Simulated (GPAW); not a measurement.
# In2Au (Fm-3m) in GPAW: equation of state

How stiff is In2Au in PBEsol, and what volume does it want? The cell is scaled to several volumes.

All numbers are computed with GPAW 26.7.0; they aren't measurements. Logs are shortened: lines on timing, memory, paths and dates and some standing lists are left out, and cuts for length are marked. The log counts tension as positive stress, the text compression.

**1. The structure**

The structure is cubic, space group Fm-3m (No. 225). Conventional cell: a = 6.502 Å, b = 6.502 Å, c = 6.502 Å, α = 90.00°, β = 90.00°, γ = 90.00°. Around Au (site symmetry m-3m) lie 8 In at 2.82 Å. Around In (site symmetry -43m) lie 4 Au at 2.82 Å.

**2. Equation of state, PBEsol**

File run.py:

```python
from ase import Atoms
from ase.eos import EquationOfState
from ase.io import Trajectory
from ase.units import GPa
from gpaw import GPAW, PW, setup_paths

setup_paths.insert(0, '.')

atoms = Atoms(['Au', 'In', 'In'],
              cell=[[0.0, 3.251, 3.251],
                    [3.251, 0.0, 3.251],
                    [3.251, 3.251, 0.0]],
              scaled_positions=[[0.0, 0.0, 0.0],
                                [0.75, 0.75, 0.75],
                                [0.25, 0.25, 0.25]],
              pbc=True)

traj = Trajectory('eos.traj', 'w')
volumes, energies = [], []
for x in [0.94, 0.96, 0.98, 1.0, 1.02, 1.04, 1.06]:
    a = atoms.copy()
    a.set_cell(atoms.cell * x**(1 / 3), scale_atoms=True)
    calc = GPAW(mode=PW(600),
                xc='PBEsol',
                kpts={'size': (7, 7, 7), 'gamma': True},
                occupations={'name': 'fermi-dirac', 'width': 0.05},
                nbands=32,
                convergence={'density': 1e-05, 'energy': 1e-05},
                maxiter=150,
                txt=f'eos-{x:.2f}.txt')
    a.calc = calc
    energies.append(a.get_potential_energy(force_consistent=True))
    volumes.append(a.get_volume())
    p = -a.get_stress()[:3].mean() / GPa
    calc.write(f'eos-{x:.2f}.gpw')
    traj.write(a)
    print(f'{x:.2f} {volumes[-1]:10.4f} A^3 {energies[-1]:14.6f} eV {p:9.3f} GPa', flush=True)

v0, e0, B = EquationOfState(volumes, energies, eos='birchmurnaghan').fit()
print(f'V0 = {v0:.4f} A^3, E0 = {e0:.6f} eV, B0 = {B / GPa:.2f} GPa')
```

Potentials or basis: PAW data sets generated in the run's folder for this functional, pw.

Run with:

```sh
$ gpaw-setup -f PBEsol Au In
$ OMP_NUM_THREADS=1 python run.py
```

Standard output:

```text
__  _  _
 | _ |_)|_||  |
 |__||  | ||/\| - 26.7.0

Input parameters:
  mode=PW(ecut=600.0),
  convergence={'density': 1e-05, 'energy': 1e-05},
  kpts=MonkhorstPack(size=(7, 7, 7), gamma=True),
  maxiter=150,
  nbands=32,
  occupations=Occupations(name='fermi-dirac', width=0.05),
  xc=XC(name='PBEsol')

Diagonalizing LCAO Hamiltonian
Converting LCAO to pw mode

                      In

            In

       Au

Atoms  # Å, Bohr magnetons
|   | symbol |        x |        y |        z |    initial magnetic moments |
|---|--------|----------|----------|----------|-----------------------------|
| 0 |     Au | 0.000000 | 0.000000 | 0.000000 | ( 0.0000,  0.0000,  0.0000) |
| 1 |     In | 4.776952 | 4.776952 | 4.776952 | ( 0.0000,  0.0000,  0.0000) |
| 2 |     In | 1.592317 | 1.592317 | 1.592317 | ( 0.0000,  0.0000,  0.0000) |

Unit cell  # Å
| periodic |        x |        y |        z |  lengths |    angles |
|----------|----------|----------|----------|----------|-----------|
|      yes | 0.000000 | 3.184634 | 3.184634 | 4.503753 | 60.000000 |
|      yes | 3.184634 | 0.000000 | 3.184634 | 4.503753 | 60.000000 |
|      yes | 3.184634 | 3.184634 | 0.000000 | 4.503753 | 60.000000 |

Number of symmetries: 48
Symmetry operations  # r_c * U_cc + t_c -> r_c
|    | kind |            matrix            |
|----|------|------------------------------|
|  0 |  σ   |  1, 0, 0,  1, 0,-1,  1,-1, 0 |
|  1 |  C2  |  1, 0, 0,  1,-1, 0,  1, 0,-1 |
|  2 |  E   |  1, 0, 0,  0, 1, 0,  0, 0, 1 |
|  3 |  σ   |  1, 0, 0,  0, 0, 1,  0, 1, 0 |
|  4 |  C4  |  1, 0,-1,  1, 0, 0,  1,-1, 0 |
|  5 |  S6  |  1, 0,-1,  1,-1, 0,  1, 0, 0 |
|  6 |  σ   |  1, 0,-1,  0, 1,-1,  0, 0,-1 |
|  7 |  C3  |  1, 0,-1,  0, 0,-1,  0, 1,-1 |
|  8 |  S6  |  1,-1, 0,  1, 0, 0,  1, 0,-1 |
|  9 |  C4  |  1,-1, 0,  1, 0,-1,  1, 0, 0 |
| 10 |  C3  |  1,-1, 0,  0,-1, 1,  0,-1, 0 |
| 11 |  σ   |  1,-1, 0,  0,-1, 0,  0,-1, 1 |
| 12 |  σ   |  0, 1, 0,  1, 0, 0,  0, 0, 1 |
| 13 |  C4  |  0, 1, 0,  0, 1,-1, -1, 1, 0 |
| 14 |  C3  |  0, 1, 0,  0, 0, 1,  1, 0, 0 |
| 15 |  S6  |  0, 1, 0, -1, 1, 0,  0, 1,-1 |
| 16 |  C2  |  0, 1,-1,  1, 0,-1,  0, 0,-1 |
| 17 |  σ   |  0, 1,-1,  0, 1, 0, -1, 1, 0 |
| 18 |  S4  |  0, 1,-1,  0, 0,-1,  1, 0,-1 |
| 19 |  C4  |  0, 1,-1, -1, 1, 0,  0, 1, 0 |
| 20 |  C3  |  0, 0, 1,  1, 0, 0,  0, 1, 0 |
| 21 |  σ   |  0, 0, 1,  0, 1, 0,  1, 0, 0 |
| 22 |  S6  |  0, 0, 1,  0,-1, 1, -1, 0, 1 |
| 23 |  C4  |  0, 0, 1, -1, 0, 1,  0,-1, 1 |
| 24 |  S4  |  0, 0,-1,  1, 0,-1,  0, 1,-1 |
| 25 |  C3  |  0, 0,-1,  0, 1,-1,  1, 0,-1 |
| 26 |  C2  |  0, 0,-1,  0,-1, 0, -1, 0, 0 |
| 27 |  S6  |  0, 0,-1, -1, 0, 0,  0,-1, 0 |
| 28 |  S4  |  0,-1, 1,  1,-1, 0,  0,-1, 0 |
| 29 |  C4  |  0,-1, 1,  0, 0, 1, -1, 0, 1 |
| 30 |  C2  |  0,-1, 1,  0,-1, 0,  1,-1, 0 |
| 31 |  σ   |  0,-1, 1, -1, 0, 1,  0, 0, 1 |
| 32 |  C3  |  0,-1, 0,  1,-1, 0,  0,-1, 1 |
| 33 |  S6  |  0,-1, 0,  0, 0,-1, -1, 0, 0 |
| 34 |  S4  |  0,-1, 0,  0,-1, 1,  1,-1, 0 |
| 35 |  C2  |  0,-1, 0, -1, 0, 0,  0, 0,-1 |
| 36 |  C2  | -1, 1, 0,  0, 1, 0,  0, 1,-1 |
| 37 |  S6  | -1, 1, 0,  0, 1,-1,  0, 1, 0 |
| 38 |  S4  | -1, 1, 0, -1, 0, 1, -1, 0, 0 |
| 39 |  C3  | -1, 1, 0, -1, 0, 0, -1, 0, 1 |
| 40 |  S6  | -1, 0, 1,  0, 0, 1,  0,-1, 1 |
| 41 |  C2  | -1, 0, 1,  0,-1, 1,  0, 0, 1 |
[... 61 lines left out ...]
      type: gauss
      rc: 0.42  # [Å]
      lmax: 2
    cutoffs:
      filter: 2.33  # [Å]
      core: 2.81  # [Å]
    projectors
    | kind |    occ | energy [eV] | rcut [Å] |
    |------|--------|-------------|----------|
    |   6s |  1.000 |      -5.766 |    1.323 |
    |   6p |  0.000 |      -0.708 |    1.323 |
    |   5d | 10.000 |      -6.915 |    1.323 |
    |    s |        |      21.446 |    1.323 |
    |    p |        |      26.504 |    1.323 |
    |    d |        |      20.296 |    1.323 |

    Using partial waves for Au as LCAO basis

  In:
    name:    Indium
    Z:       49.0
    valence: 13
    core:    36
    charge:  0.0  # [|e|]
    compensation charges:
      type: gauss
      rc: 0.36  # [Å]
      lmax: 2
    cutoffs:
      filter: 2.09  # [Å]
      core: 2.48  # [Å]
    projectors
    | kind |    occ | energy [eV] | rcut [Å] |
    |------|--------|-------------|----------|
    |   5s |  2.000 |      -8.248 |    1.185 |
    |   5p |  1.000 |      -2.521 |    1.244 |
    |   4d | 10.000 |     -18.596 |    1.148 |
    |    s |        |      18.964 |    1.185 |
    |    p |        |      24.691 |    1.244 |
    |    d |        |       8.615 |    1.148 |

    Using partial waves for In as LCAO basis

Reference energy: -836260.874168  # eV

eigensolver:
  PPCG
  Converge bands: occupied
  niter=2

density mixing:
  MSR1-Mixer
  Pratt-step length: 0.05
  Maximum mixing coefficient: 0.75
  Old densities: 10
  SVD Regularization: 0.005
  Good broyden scale: 1.0
  Trust region scale: 1.0
  Backstep threshold: 4.0
  History deletion threshold: 6.0
  Fourier metric: weight=20.0, sigma=0.015

occupation numbers:
  Fermi-Dirac:
    width: 0.0500  # eV

poisson solver:
  ecut: 4800.0  # eV

xc functional:
  name: PBEsol with 2 nearest neighbor stencil

convergence criteria:
- Maximum integral of absolute [dens]ity change: 1e-05 electrons / valence electron
- Maximum [total energy] change in last 3 cyles: 1e-05 eV / valence electron
- Maximum integral of absolute [eigenst]ate change: 4e-08 eV^2 / valence electron
maximum number of iterations: 150

SCF iterations
|iter     | |      energy | eigst |  dens |
|---------|-|-------------|-------|-------|
|iter:   1| |  -11.959424 | -0.02 |       |
|iter:   2| |  -11.682187 | -2.08 | -1.17 |
|iter:   3| |  -10.987090 | -1.82 | -1.22 |
|iter:   4| |  -10.956355 | -3.11 | -1.69 |
|iter:   5| |  -10.949374 | -3.64 | -2.02 |
|iter:   6| |  -10.949319 | -5.09 | -2.80 |
|iter:   7| |  -10.949332c| -5.64 | -3.28 |
|iter:   8| |  -10.949332c| -7.82c| -4.48 |
|iter:   9| |  -10.949332c| -7.62c| -4.75 |
|iter:  10| |  -10.949332c| -8.28c| -5.48c|

Converged in 10 steps
Energy contributions relative to reference atoms: (reference = -836260.874168)

Energy contributions:
  Kinetic:          17.811262
  Coulomb:         -15.558959
  Zero:              0.475670
  External:          0.000000
  Xc:              -13.673247
  Entropy:          -0.008115
  Spinorbit:         0.000000
  ----------------------------
  Free energy:     -10.953390
  Extrapolated:    -10.949332

dipole moment: (-22.303526, -22.303526, -22.303526)  # |e|*Ang

Fermi level: 8.557
Eigenvalues  # (at kpt = [0.000, 0.000, 0.000])
| band index |      eig [eV] | occ [0-2] |
|------------|---------------|-----------|
|          0 |        -6.451 |     2.000 |
|        ... |               |           |
|          8 |        -5.679 |     2.000 |
|          9 |        -5.679 |     2.000 |
|         10 |        -2.062 |     2.000 |
|         11 |         2.473 |     2.000 |
|         12 |         2.473 |     2.000 |
|         13 |         2.473 |     2.000 |
[... 8 lines left out ...]
|         22 |        12.358 |     0.000 |
|         23 |        12.953 |     0.000 |
|        ... |               |           |
|         31 |        26.380 |     0.000 |

No gap
No difference between direct/indirect transitions

Stress tensor  # eV/Ang^3
|         x |         y |         z |
|-----------|-----------|-----------|
| -0.041075 |  0.000000 |  0.000000 |
|  0.000000 | -0.041075 | -0.000000 |
|  0.000000 | -0.000000 | -0.041075 |

# Writing to eos-0.94.gpw (mode='')
```

stdout:

```text
0.94    64.5965 A^3     -10.953390 eV     6.581 GPa
0.96    65.9709 A^3     -11.001300 eV     4.498 GPa
0.98    67.3453 A^3     -11.032481 eV     2.676 GPa
1.00    68.7196 A^3     -11.049037 eV     1.111 GPa
1.02    70.0940 A^3     -11.053496 eV    -0.164 GPa
1.04    71.4684 A^3     -11.047719 eV    -1.286 GPa
1.06    72.8428 A^3     -11.032704 eV    -2.329 GPa
V0 = 69.9565 A^3, E0 = -11.053622 eV, B0 = 62.83 GPa
```

It took 4.3 min on 1 thread of Arm Neoverse V1, shared host; peak memory 0.33 GiB.

What came out:

```yaml
Equilibrium_volume: "23.32 Å³/atom (rough: see the caveat)"
Bulk_modulus: 63 GPa (rough)
```

Energy against volume, from the lowest point:
```
volume (Å³/atom)  energy (meV/atom)
          21.532              33.37
          21.990              17.40
          22.448               7.01
          22.907               1.49
          23.365               0.00
          23.823               1.93
          24.281               6.93
```

Caveat: with these Cu and Au data sets, volumes or pressures lay over 1.5 % or 2 GPa off other programs in two to four cells of ten; the fit is doubtful: noisy points or a state that changes with volume. Spin-orbit coupling is left out, which matters for the levels of Au.
